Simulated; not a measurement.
A trial cell of BeSe, before relaxation:

Space group P-6m2 (No. 187). a = 3.764 Å, b = 3.764 Å, c = 8.893 Å, α = 90.00°, β = 90.00°, γ = 120.00°
```json
{"atom": "Be", "site": "1b", "symmetry": "-6m2", "x": "0.0000", "y": "0.0000", "z": "0.5000"}
{"atom": "Be", "site": "2i", "symmetry": "3m.", "x": "0.6667", "y": "0.3333", "z": "0.2589"}
{"atom": "Se", "site": "1f", "symmetry": "-6m2", "x": "0.6667", "y": "0.3333", "z": "0.5000"}
{"atom": "Se", "site": "1c", "symmetry": "-6m2", "x": "0.3333", "y": "0.6667", "z": "0.0000"}
{"atom": "Se", "site": "1a", "symmetry": "-6m2", "x": "0.0000", "y": "0.0000", "z": "0.0000"}
```

Level of theory: DFT PBE, scalar-relativistic, plane waves, PAW. Cutoff 420 eV, Gaussian smearing, Γ-centred meshes. Cell and atoms relax first on a coarse mesh and then on a finer one. In between, the cell is made exact in the group found at 0.06 Å. In metals the finer mesh still leaves noise of several meV/atom or more. The steps can't lower the symmetry of their start. No spin polarisation.

A guess keeps its type if space group and coordination stay and the shape of the cell changes little (axis ratios within about 15 %, angles within 6°); the volume may change.

Question: Will the relaxed cell still be of the starting type?

Answer: It doesn't keep its type. The symmetry stays P-6m2 (No. 187). The volume per atom grows by 4.6 %, from 18.2 to 19.0 Å³. The shortest distance goes from 2.14 Å (Be–Se) to 1.91 Å (Be–Be). The ratio c/a of the conventional cell changes by a factor of 0.55. Counting neighbours within 15 % of an atom's shortest distance, the start has Be 1/3, Se 3/5 and the end Be 2/5, Se 2/9/11. In detail, at the end around Be on a site of symmetry -6m2 lie 3 Se at 2.69 Å, 2 Se at 3.05 Å and 6 Be at 3.40 Å; around Be on a site of symmetry 3m lie 1 Be at 1.91 Å, 1 Se at 2.09 Å, 6 Se at 2.85 Å and 3 Be at 3.40 Å; Se on its first site is surrounded by 2 Be at 2.09 Å and 3 Be at 2.69 Å; 2 more sites not described.

```cif
data_structure
_symmetry_space_group_name_H-M 'P 1'
_symmetry_Int_Tables_number 1
_cell_length_a 4.6508
_cell_length_b 4.6508
_cell_length_c 6.0906
_cell_angle_alpha 90.000
_cell_angle_beta 90.000
_cell_angle_gamma 120.000
_cell_volume 114.09
loop_
_atom_site_label
_atom_site_type_symbol
_atom_site_fract_x
_atom_site_fract_y
_atom_site_fract_z
_atom_site_occupancy
Be1 Be 0.33333 0.66667 0.50000 1
Be2 Be 0.00000 0.00000 0.15701 1
Be3 Be 0.00000 0.00000 0.84299 1
Se1 Se 0.00000 0.00000 0.50000 1
Se2 Se 0.66667 0.33333 0.00000 1
Se3 Se 0.33333 0.66667 0.00000 1
```

The last run used a 12×12×6 mesh (in the run's order of axes) for its 6-atom cell and Gaussian smearing of 0.10 eV. A structure relaxed within its symmetry needn't be a true minimum. Another cell of BeSe relaxed alike, in F-43m (a cell as deposited in COD), lies 1.32 eV/atom lower, so this cell isn't the stable form at this level.

In counts of neighbours, a slash parts the counts of unlike sites.

Wall times, where recorded: PBE single point (6 atoms), 7.5 s; PBE cell relaxation (4 runs, 2 to 6 atoms), 5.3 s to 2.2 min each. They ran on one thread of Intel Xeon Platinum 8259CL (Skylake/Cascade Lake). Launch command: `dft run input.yaml --threads 1 --pin off --max-ram 2560MiB --backend cpu --events-out ev --progress --plain --runs-dir out`. Each time covers all that its run computed. The hosts were shared, and the program was a development build.
